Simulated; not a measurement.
NaCuTe: do energies and stresses tell the same story?

Method: DFT r2SCAN, scalar-relativistic, plane waves, PAW.

Cutoff 500 eV; k points 6×6×4 on the computed 6-atom cell (Γ-centred); Gaussian smearing, width 0.02 eV; no spin polarisation.

Relaxed cell: P4/nmm, a = 4.361 Å, b = 4.361 Å, c = 7.110 Å, α = 90.00°, β = 90.00°, γ = 90.00°, 6 atoms in the primitive cell. Whether it is the stable form of this composition wasn't checked.

Energies at zero smearing and pressures from the stress tensor, at volumes with shape and atoms relaxed:
```json
{"V (Å³/atom)": "21.182", "E − E(first) (meV/atom)": "0.00", "P (GPa)": "2.69"}
{"V (Å³/atom)": "21.858", "E − E(first) (meV/atom)": "-8.16", "P (GPa)": "1.22"}
{"V (Å³/atom)": "22.534", "E − E(first) (meV/atom)": "-10.64", "P (GPa)": "-0.01"}
{"V (Å³/atom)": "23.210", "E − E(first) (meV/atom)": "-8.41", "P (GPa)": "-1.02"}
{"V (Å³/atom)": "23.886", "E − E(first) (meV/atom)": "-2.35", "P (GPa)": "-1.83"}
```

Task: Check P = −dE/dV between neighbouring volumes, and get the bulk modulus from the pressures alone.

Result: With 1 eV/Å³ = 160.2 GPa:
| middle V (Å³/atom) | −ΔE/ΔV (GPa) | mean P (GPa) |
| --- | --- | --- |
| 21.520 | 1.933 | 1.955 |
| 22.196 | 0.588 | 0.606 |
| 22.872 | -0.528 | -0.516 |
| 23.548 | -1.436 | -1.429 |

The two differ by 0.02 GPa at most. The mean of two end pressures misses the average over a step by about ΔV² P″/12, up to 0.02 GPa here; with that taken off 0.01 GPa remains. Around V = 22.534 Å³/atom, the two neighbours give B = −V ΔP/ΔV = 22.534 × 2.24 / 1.352 = 37.4 GPa, against B0 = 36.9 GPa from the Birch–Murnaghan fit of the energies.

Cost: 6 runs of about 12 core-minutes in all, on Arm Neoverse V2 (shared hosts).